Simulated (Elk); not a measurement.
Core levels of TbMg

```
CELL_PARAMETERS angstrom
3.79887 0.00000 0.00000
0.00000 3.79887 0.00000
0.00000 0.00000 3.79887
ATOMIC_POSITIONS crystal
Tb 0.50000 0.50000 0.50000
Mg 0.00000 0.00000 0.00000
```

Atoms are numbered in the order listed.

The conventional cell has a = 3.799 Å, b = 3.799 Å, c = 3.799 Å, α = 90.00°, β = 90.00°, γ = 90.00°. Tb (atom 1) is surrounded by 8 Mg at 3.29 Å. Around Mg (atom 2) lie 8 Tb at 3.29 Å.

The cell is the one relaxed in the Materials Project (mp-1635), not relaxed further here; entries there can be hypothetical.

Semilocal functionals without a Hubbard term describe localised f shells poorly; where the shell is localised, the real material differs.

Runs of this kind can end on a higher state of the open shell or of the magnetic order, so this needn't be the ground state of the method.

Level of theory: Elk 11.2.3 with local patches, DFT, PBE, all-electron APW+lo, Dirac cores, scalar-relativistic bands.

The runs use a Γ-centred 9×9×9 k mesh, Fermi–Dirac smearing of 0.0544 eV, R·Kmax = 8 on the mean sphere radius, lmax = 10, spin-polarised from start moments Tb1 up, ending with a cell moment of 6.13 μB; local orbitals for empty d or f shells were added to the species files; no run of a second program bears this one out, and levels, gaps and moments can depend on Elk's basis and start.

Levels are Kohn–Sham eigenvalues in eV below the Fermi level. Cores are solved by the Dirac equation on point nuclei, without Breit or QED terms; the bands are scalar-relativistic. These are initial-state values: measured binding energies are usually larger (except deep s levels of the heaviest atoms), while splittings and shifts carry over better.

Tb1 (sphere radius 2.80 bohr, 63.07 e inside): 1s 51805.6, 2s 8582.9, 2p1/2 8155.5, 2p3/2 7408.9, 3s 1903.78, 3p1/2 1718.13, 3p3/2 1564.01, 3d3/2 1244.50, 3d5/2 1210.88, 4s 376.76, 4p1/2 304.00, 4p3/2 269.60, 4d3/2 149.84, 4d5/2 143.61
Mg2 (sphere radius 2.20 bohr, 10.52 e inside): 1s 1254.94

Question: What are the spin–orbit splittings of the core shells of Tb1?

Answer: 2p 746.6 eV, 3p 154.1 eV, 3d 33.6 eV, 4p 34.4 eV, 4d 6.2 eV.

Run time: the Elk run behind this (2 atoms in its input) needed 5.1 min of wall time on one thread of Arm Neoverse N1. The command was `OMP_NUM_THREADS=1 elk`. The host was shared with other jobs, which can slow a run.
